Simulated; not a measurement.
**KF: a sweep of one setting**

```yaml
crystal:
  lattice:
    - [0.00000, 2.65441, 2.65441]
    - [2.65441, 0.00000, 2.65441]
    - [2.65441, 2.65441, 0.00000]
  atoms:
    - { symbol: K, position: [0.00000, 0.00000, 0.00000] }
    - { symbol: F, position: [0.50000, 0.50000, 0.50000] }
```

Atoms are numbered in the order listed.

The conventional cell has a = 5.309 Å, b = 5.309 Å, c = 5.309 Å, α = 90.00°, β = 90.00°, γ = 90.00°. K (atom 1) has 6 F at 2.65 Å as nearest neighbours. Around F (atom 2) lie 6 K at 2.65 Å.

The cell is the one relaxed in the Materials Project (mp-463), not relaxed further here; entries there can be hypothetical.

All numbers below come from an electronic-structure code, DFT, r2SCAN, all-electron LAPW, scalar-relativistic.

The runs use a Γ-centred 9×9×9 k mesh, Fermi–Dirac smearing of 0.02 eV, basis error target 0.25 meV/atom, no spin polarisation. One setting is then changed at a time.

```csv
k mesh,free energy less the base's (meV/atom),P (GPa),gap on the mesh (eV),cutoff chosen (eV)
9×9×9 (base),0.0,0.18,6.940,242
3×3×3,0.4,0.18,6.938,242
4×4×4,0.0,0.18,6.939,242
7×7×7,0.0,0.18,6.940,242
13×13×13,0.0,0.18,6.940,242
```

Run times: 5 timed runs behind this (inputs of 2 atoms) took 4.5 to 16 s of wall time each (median 6.9 s), on one thread (processor not recorded). The program was a development build.
